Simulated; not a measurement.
# Relativity in TiRh

```yaml
crystal:
  lattice:
    - [2.98800, 0.00000, 0.00000]
    - [0.00000, 2.98800, 0.00000]
    - [0.00000, 0.00000, 3.35000]
  atoms:
    - { symbol: Ti, position: [0.50000, 0.50000, 0.50000] }
    - { symbol: Rh, position: [0.00000, 0.00000, 0.00000] }
```

Atom numbers follow the list: Ti1, Rh2.

Conventional cell: a = 2.988 Å, b = 2.988 Å, c = 3.350 Å, α = 90.00°, β = 90.00°, γ = 90.00°. Around Ti (atom 1) lie 8 Rh at 2.70 Å and 4 Ti at 2.99 Å. Around Rh (atom 2) lie 8 Ti at 2.70 Å and 4 Rh at 2.99 Å.

The cell is COD entry 1523124, as deposited and not checked against the literature; nothing was relaxed.

Spin polarisation is left out, and whether a magnetic state lies lower isn't shown here.

One fixed cell is solved with PBE by all-electron LAPW under different relativistic treatments. Pressure is positive in compression.

Numerical set-up: a Γ-centred 11×11×10 k mesh, Fermi–Dirac smearing of 0.05 eV, basis error target 1 meV/atom, no spin polarisation.

| setting | P (GPa) |
| --- | --- |
| scalar-relativistic | 0.53 |
| non-relativistic | ? |
| with spin–orbit coupling | 0.56 |
| scalar-relativistic, point nuclei | 0.52 |

(1) Give the missing entry: row "non-relativistic", column "P (GPa)".

Answers

(1) 4.99.

Timing: 4 timed runs behind this (inputs of 2 atoms) took 27 s to 5.1 min of wall time each, on one thread of Arm Neoverse V1 (where recorded). Launch command of the longest: `dft run input.yaml --threads 1 --pin off --max-ram 2048MiB --backend cpu --events-out ev --progress --plain --runs-dir out`. Some hosts were shared with other jobs. The program was a development build.
